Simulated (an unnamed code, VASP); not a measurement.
## One calculation of CoH, two programs

```xyz
2
Lattice="0.0000 1.8430 1.8430 1.8430 0.0000 1.8430 1.8430 1.8430 0.0000" Properties=species:S:1:pos:R:3 pbc="T T T"
Co    0.0000    0.0000    0.0000
H     1.8430    1.8430    1.8430
```

The cell comes from a database or a generator and needn't be the stable form of this composition.

Alike in both runs: task single point; functional PBE; k mesh 12 × 12 × 12; occupations gaussian, width 0.05 eV; collinear spin, ferromagnetic start.

```csv
,VASP,unnamed code
version,VASP 6.6.1,unnamed code
potentials or method,"VASP PAW PBE potentials, release 64 (Co, H)",unnamed-code PAW
plane-wave cutoff (eV),520,420
valence electrons in the cell,10,18
```

VASP gave:

```
gap on the k mesh at the Fermi level (eV)                     : none
pressure (GPa)                                                : 2.2
net moment per atom (μB)                                      : 0.58
size of the moment on the site where the two differ most (μB) : 1.19
```

Which values does the unnamed code return?

gap on the k mesh at the Fermi level (eV): none; pressure (GPa): 2.6; net moment per atom (μB): 0.58; size of the moment on the site where the two differ most (μB): 1.16.

Site moments also hang on the region over which each program counts them. A gap of «none» marks a metal or a gap that the smearing closes. With one functional, cell and mesh, what is left measures potentials, basis and numerics. The two sets of potentials don't hold the same shells in valence.

Caveats: the pressure holds a Pulay correction of +0.3 GPa for the finite cutoff (unnamed code).

Time and hardware:

- unnamed code: 3.5 s of wall time on 1 thread of an Intel Xeon at 2.3 GHz, started by `dft run input.yaml --threads 1 --pin off --max-ram 3584MiB --backend cpu --events-out ev --progress --plain --runs-dir out`.

Each time is that of a single run on a host shared with other jobs, which can slow it. A run may also have computed things that aren't shown. The unnamed code was a development build.
